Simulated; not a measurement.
# ScCuO2 (R-3m): equation of state

Aim: energy against volume of ScCuO2 in PBE, for its equilibrium volume and stiffness.

Everything below comes from runs of the program. Logs are shortened: lines on timing, memory, paths and dates and some standing lists are left out, and cuts for length are marked.

**1. Starting point**

Symmetry: R-3m, No. 166, trigonal system. Conventional cell: a = 3.216 Å, b = 3.216 Å, c = 17.089 Å, α = 90.00°, β = 90.00°, γ = 120.00°. Cu (site symmetry -3m) has 2 O at 1.80 Å as nearest neighbours. Sc (site symmetry -3m) is surrounded by 6 O at 2.13 Å. Around O (site symmetry 3m) lie 1 Cu at 1.80 Å.

**2. Equation of state, PBE**

Potentials or basis: all-electron LAPW, scalar-relativistic.

No new run: the results of the series are fitted here.

What came out:

| Property | Result |
| --- | --- |
| Equilibrium volume | 13.00 Å³/atom |
| Bulk modulus at fixed shape and positions | 143 GPa |
| Pressure derivative of the bulk modulus | 4.3 |

Energy against volume, from the lowest point:
```
volume (Å³/atom)  energy (meV/atom)
          11.986              40.71
          12.241              21.95
          12.497               9.31
          12.752               2.18
          13.007               0.00
          13.262               2.28
          13.517               8.58
```

Caveat: the cell was scaled at fixed shape and fractional positions, which overstates the stiffness of a crystal with free parameters, most of all of layers and chains; the run has no spin polarisation.

Run time: the PBE equation of state behind this (4 atoms in its input) took 7.5 min of wall time on 2 threads of Intel Xeon Platinum 8259CL (Skylake/Cascade Lake). The host was shared, so the time is rough. The program was a development build.
